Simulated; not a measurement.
**K: what symmetry allows forces and stress to be**

```xyz
5
Lattice="3.6651 -5.5387 0.0000 3.6651 5.5387 0.0000 0.0000 0.0000 8.8397" Properties=species:S:1:pos:R:3 pbc="T T T"
K     1.8326   -2.7694    2.1634
K     1.8326    2.7694    6.6763
K     1.8326    2.7694    2.1913
K     1.8326   -2.7694    6.6483
K     0.0000    0.0000    0.0000
```

Computed with an electronic-structure code, DFT PBE, scalar-relativistic, plane waves, PAW.

Settings: cutoff 420 eV, Γ-centred mesh 6×6×4 on the computed 5-atom cell, Gaussian smearing of 0.10 eV; no spin polarisation.

This distorted cell has space group C222, with 4 operations.

Task: Without a calculation: in which directions can each atom feel a force?

Result: A force must be left unchanged by every operation that keeps its atom in place, so it lies in the space that those operations leave fixed. Atoms that the group maps onto each other feel forces of one size.
```
atom site symmetry operations at the site equivalent to atom allowed force (Cartesian)
  K1            ..2                       2                   1   along (0.00, 0.00, 1.00)
  K2            ..2                       2                   1   along (0.00, 0.00, 1.00)
  K3            ..2                       2                   3   along (0.00, 0.00, 1.00)
  K4            ..2                       2                   3   along (0.00, 0.00, 1.00)
  K5            222                       4                   5                       none
```

That leaves 2 independent force components of 15. A relaxation in this cell that keeps the symmetry moves the atoms in these directions alone.

Task: And the stress tensor?

Result: It must be invariant under the point group, which leaves 3 independent components: yz, xz, xy vanish.

Task: Do the computed values obey this?

Result: Yes. Forces (eV/Å):
```
K1   0.000  0.000  0.242
K2   0.000  0.000 -0.242
K3   0.000  0.000  0.249
K4   0.000  0.000 -0.249
K5   0.000  0.000  0.000
```

Stress (GPa, compression positive, xx yy zz yz xz xy): 2.20 0.57 0.74 0.00 0.00 0.00. The program imposes the same operations on density, forces and stress, so this confirms the analysis and is no independent test of the calculation.

This form isn't the element's structure at ambient conditions.

The PBE single point behind this (5 atoms in its input) took 55 s of wall time on one thread (processor not recorded). The program was a development build.
